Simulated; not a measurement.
## Fe2Si: relaxation of cell and atoms with PBEsol

Fe2Si:

```
CELL_PARAMETERS angstrom
-1.34748 1.34748 4.45257
1.34748 -1.34748 4.45257
1.34748 1.34748 -4.45257
ATOMIC_POSITIONS crystal
Fe 0.66037 0.66037 0.00000
Fe 0.33963 0.33963 0.00000
Si 0.00000 0.00000 0.00000
```

The cell comes from a database or a generator and needn't be the stable form of this composition.

```json
{
 "Program": "unnamed code",
 "Task": "relaxation of cell and atoms",
 "Functional": "PBEsol",
 "Potentials or basis": "all-electron LAPW, scalar-relativistic",
 "Basis error allowed": "0.002 eV/atom",
 "k mesh": "14 × 14 × 14",
 "Occupations": "fermi-dirac, width 0.05 eV",
 "Spin": "collinear spin, ferromagnetic start",
 "Starting moments": "[3.0, 3.0, 0.0] μB",
 "Target pressure": "10 GPa"
}
```

The relaxed volume is 10.01 Å³/atom. The relaxed cell is a = 4.724 Å, b = 4.724 Å, c = 4.724 Å, α = 147.68°, β = 147.68°, γ = 46.36°. The space group after relaxing (to 0.05 Å) is I4/mmm (No. 139) and the energy change on relaxing (the enthalpy is what falls) is -0.1 meV/atom. The ionic steps are 6, the pressure after relaxing is 10.0 GPa and the net moment is 2.16 μB per cell. The absolute moment is 2.40 μB per cell. The site moments are Fe +1.14; Si -0.04 μB.

Step by step:
```
step  energy change (eV)  largest force (eV/Å)  volume (Å³)
   1              0.0000                0.1191        32.34
   2             -0.0315                0.0016        30.86
   3              0.0074                0.0470        29.93
   4             -0.0006                0.0071        30.05
   5             -0.0002                0.0000        30.04
   6             -0.0002                0.0001        30.04
```

Final structure:
```
CELL_PARAMETERS angstrom
-1.31500 1.31500 4.34285
1.31500 -1.31500 4.34285
1.31500 1.31500 -4.34285
ATOMIC_POSITIONS crystal
Fe 0.66149 0.66149 0.00000
Fe 0.33851 0.33851 0.00000
Si 0.00000 0.00000 0.00000
```

It took 2.7 min on 4 threads of Arm Neoverse V2, on a shared host, peak memory 1.5 GiB.
